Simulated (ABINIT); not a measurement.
Crystal: NbC (Niobocarbide).

```
CELL_PARAMETERS angstrom
0.00000 2.23455 2.23455
2.23455 0.00000 2.23455
2.23455 2.23455 0.00000
ATOMIC_POSITIONS crystal
Nb 0.00000 0.00000 0.00000
C 0.50000 0.50000 0.50000
```

Base run:

```yaml
Program: ABINIT 10.8.3 (patched build)
Functional: PBEsol
Potentials_or_basis: JTH PAW PBE v2.0
Cutoff: 544 eV
k_mesh: 10 × 10 × 10
Occupations: fermi-dirac, width 0.05 eV
Spin: no spin polarisation
```

Its results: band gap on the k mesh none (metal or under the smearing width); pressure -4.7 GPa.

**Question.** The run is repeated on the same cell with these changes: potentials or basis from JTH PAW PBE v2.0 to PseudoDojo NC SR PBEsol v0.4.1 standard; cutoff from 544 eV to 1116 eV. What comes out?

**Answer.** Band gap on the k mesh none (metal or under the smearing width); pressure -3.8 GPa.

Caveats: the PAW data sets were made with another functional, which shifts forces and pressure a little (some runs).

Run times: of two timed runs behind this (PBEsol band structure; inputs of 2 atoms), the shorter took 29 s of wall time and the longer 62 s, on one thread of Arm Neoverse V2. Launch command: `abinit run.abi > log 2>&1`. The hosts were shared with other jobs, which can slow a run.
